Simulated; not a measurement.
BrCl (Cmcm) from a database of computed structures (r2SCAN+rVV10 geometry), in the program:

```cif
data_structure
_symmetry_space_group_name_H-M 'Cmcm'
_symmetry_Int_Tables_number 63
_cell_length_a 6.3919
_cell_length_b 4.5681
_cell_length_c 7.7022
_cell_angle_alpha 90.000
_cell_angle_beta 90.000
_cell_angle_gamma 90.000
_cell_volume 224.90
loop_
_atom_site_label
_atom_site_type_symbol
_atom_site_symmetry_multiplicity
_atom_site_Wyckoff_symbol
_atom_site_fract_x
_atom_site_fract_y
_atom_site_fract_z
_atom_site_occupancy
Br1 Br 4 a 0.00000 0.00000 0.00000 1
Cl1 Cl 4 c 0.50000 0.18696 0.25000 1
```

G0W0@r2SCAN with 422 empty bands, a screening cutoff of 140 eV and a 4×4×2 mesh (PAW, contour deformation) gives 3.787 eV over the mesh points, from an r2SCAN gap of 2.049 eV; it sums over 436 bands with 441 plane waves in the screening and a wave cutoff of 500 eV. No extrapolation in bands, cutoff or mesh was made for G0W0. Calculated for a static, non-magnetic cell.

Task: Estimate the gap with empty bands 777, screening cutoff 210 eV.

Result: 3.801 eV (+0.014 eV), from a Kohn-Sham gap of 2.049 eV.

Task: Estimate the gap with starting point HSE06.

Result: 4.284 eV (+0.497 eV), from a Kohn-Sham gap of 3.045 eV.

The runs are scalar-relativistic, without spin-orbit coupling.

Time and hardware: 3 timed runs behind this (inputs of 4 atoms) took 70 s to 5.5 min of wall time each, on 2 threads of AMD EPYC 9R45 (Zen 5). Launch command: `dft run input.yaml --threads 2 --pin off --max-ram 3686MiB --backend cpu --events-out ev --progress --plain --runs-dir out`. The hosts were shared, and the program was a development build.
